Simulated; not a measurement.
The system is CuO.

```
Cu O
1.0
     2.34465   -1.71340    0.00000
     2.34465    1.71340    0.00000
    -0.86055    0.00000    5.05944
Cu O
2 2
Direct
  0.00320 0.49680 0.00000
  0.49680 0.00320 0.50000
  0.57140 0.40560 0.25370
  0.40560 0.57140 0.75370
```

| Quantity | Value |
| --- | --- |
| Program | unnamed code |
| Task | relaxation of cell and atoms |
| Functional | PBEsol |
| Potentials or basis | all-electron LAPW, scalar-relativistic |
| Basis error allowed | 0.002 eV/atom |
| k mesh | 8 × 8 × 4 |
| Occupations | fermi-dirac, width 0.05 eV |
| Spin | no spin polarisation |

At the start: volume 10.16 Å³/atom.

Q: Where does the relaxation end?

A: Over 12 steps the energy falls by 50.4 meV/atom and the volume is 10.66 Å³/atom (+4.9 %); space group P4_2/mmc (No. 131, to 0.05 Å).

Step by step:
| step | energy change (eV) | largest force (eV/Å) | volume (Å³) |
| --- | --- | --- | --- |
| 1 | 0.0000 | 0.7627 | 40.65 |
| 2 | -0.0427 | 0.6083 | 40.73 |
| 3 | -0.1290 | 0.1187 | 41.30 |
| 4 | -0.1581 | 0.1684 | 42.04 |
| 5 | -0.1837 | 0.0972 | 41.87 |
| 6 | -0.1939 | 0.0291 | 42.57 |
| 7 | -0.1949 | 0.0016 | 42.62 |
| 8 | -0.1950 | 0.0002 | 42.63 |
| 9 | -0.2010 | 0.0002 | 42.63 |
| 10 | -0.2016 | 0.0074 | 42.65 |
| 11 | -0.2016 | 0.0030 | 42.65 |
| 12 | -0.2016 | 0.0030 | 42.65 |

Final structure:
```yaml
crystal:
  lattice:
    - [2.04146, -2.04358, 0.16295]
    - [2.04146, 2.04358, 0.16295]
    - [-0.39765, 0.00000, 5.07955]
  atoms:
    - { symbol: Cu, position: [0.99432, 0.49410, 0.00185] }
    - { symbol: Cu, position: [0.49410, 0.99432, 0.50185] }
    - { symbol: O, position: [0.49379, 0.49479, 0.25185] }
    - { symbol: O, position: [0.49479, 0.49379, 0.75185] }
```

Caveat: the k mesh is thin for a metal, which can move the energy by tens of meV per atom; the run has no spin polarisation.

Timing: the PBEsol cell relaxation behind this (4 atoms in its input) took 5.6 min of wall time on 2 threads of Arm Neoverse V2, with a peak memory of 0.55 GiB. Launch command: `dft run input.yaml --threads 2 --pin off --max-ram 6144MiB --backend cpu --events-out ev --progress --plain --runs-dir out`. The host was shared, so the time is rough. The program was a development build.
